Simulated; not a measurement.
A relaxation computed with an electronic-structure code, from input to last step.

```yaml
crystal:
  lattice:
    - [-2.0433986225, 2.0433986225, 4.6571260814]
    - [2.0433986225, -2.0433986225, 4.6571260814]
    - [2.0433986225, 2.0433986225, -4.6571260814]
  atoms:
    - { symbol: "Y", position: [0.0, 0.0, 0.0] }
    - { symbol: Si, position: [0.3684337143, 0.3684337143, 0.0] }
    - { symbol: Si, position: [0.6315662857, 0.6315662857, 0.0] }
    - { symbol: Ru, position: [0.75, 0.25, 0.5] }
    - { symbol: Ru, position: [0.25, 0.75, 0.5] }
basis:
  ecutwfc: 500
kpoints:
  mp_grid: { grid: [12, 12, 12] }
hamiltonian:
  xc: r2scan
scf:
  occupations: { method: gaussian, width: 0.1 }
output:
  forces: true
  stress: true
  eigenvalues: true
relax:
  adjacent_minimum: "off"
  f_tol: 0.01
  max_steps: 30
  cell: { stress_tol: 0.1, fix: [volume] }
```

```bash
dft run input.yaml --threads 1 --pin off --max-ram 2560MiB --backend cpu --events-out ev --progress --plain --runs-dir out
```

Theory: DFT r2SCAN, scalar-relativistic, plane waves, PAW.

The volume is held at 0.94 times that of the relaxed cell.

Of 5 frames 4 are shown, positions in Å and forces in eV/Å; the SCF threshold varies from step to step. Steps run on the plane waves of an earlier cell, with a Pulay correction in the pressure. The basis is chosen afresh for the last frame, the zero of the energies, and at times for earlier ones too; energy and pressure can step there, also at an unchanged geometry. Where two frames share a geometry here, they differ by under 2 meV/atom and 0.3 GPa.

```xyz
5
Lattice="-2.0434 2.0434 4.6571 2.0434 -2.0434 4.6571 2.0434 2.0434 -4.6571" Properties=species:S:1:pos:R:3:forces:R:3 pbc="T T T" step=1 free_energy_over_end_meV_per_atom=0.89 pressure_GPa=11.99
Y     0.0000    0.0000    0.0000    0.0000    0.0000    0.0000
Si    0.0000    0.0000    3.4317    0.0000    0.0000    0.2899
Si    0.0000    0.0000    5.8826    0.0000    0.0000   -0.2899
Ru    0.0000    2.0434    2.3286    0.0000    0.0000    0.0000
Ru    2.0434    0.0000    2.3286    0.0000    0.0000    0.0000
5
Lattice="-2.0459 2.0459 4.6459 2.0459 -2.0459 4.6459 2.0459 2.0459 -4.6459" Properties=species:S:1:pos:R:3:forces:R:3 pbc="T T T" step=2 free_energy_over_end_meV_per_atom=0.09 pressure_GPa=11.58
Y     0.0000    0.0000    0.0000    0.0000    0.0000    0.0000
Si    0.0000    0.0000    3.4315    0.0000    0.0000    0.0961
Si    0.0000    0.0000    5.8603    0.0000    0.0000   -0.0961
Ru    0.0000    2.0459    2.3229    0.0000    0.0000    0.0000
Ru    2.0459    0.0000    2.3229    0.0000    0.0000    0.0000
5
Lattice="-2.0455 2.0455 4.6475 2.0455 -2.0455 4.6475 2.0455 2.0455 -4.6475" Properties=species:S:1:pos:R:3:forces:R:3 pbc="T T T" step=3 free_energy_over_end_meV_per_atom=0.00 pressure_GPa=11.40
Y     0.0000    0.0000    0.0000    0.0000    0.0000    0.0000
Si    0.0000    0.0000    3.4378    0.0000    0.0000   -0.0103
Si    0.0000    0.0000    5.8573    0.0000    0.0000    0.0103
Ru    0.0000    2.0455    2.3238    0.0000    0.0000    0.0000
Ru    2.0455    0.0000    2.3238    0.0000    0.0000    0.0000
5
Lattice="-2.0460 2.0460 4.6451 2.0460 -2.0460 4.6451 2.0460 2.0460 -4.6451" Properties=species:S:1:pos:R:3:forces:R:3 pbc="T T T" step=5 free_energy_over_end_meV_per_atom=0.00 pressure_GPa=11.41
Y     0.0000    0.0000    0.0000    0.0000    0.0000    0.0000
Si    0.0000    0.0000    3.4353    0.0000    0.0000   -0.0005
Si    0.0000    0.0000    5.8549    0.0000    0.0000    0.0005
Ru    0.0000    2.0460    2.3226    0.0000    0.0000    0.0000
Ru    2.0460    0.0000    2.3226    0.0000    0.0000    0.0000
```

It took 4.1 min on 1 thread of Arm Neoverse V1 (shared host), peak memory 0.91 GiB.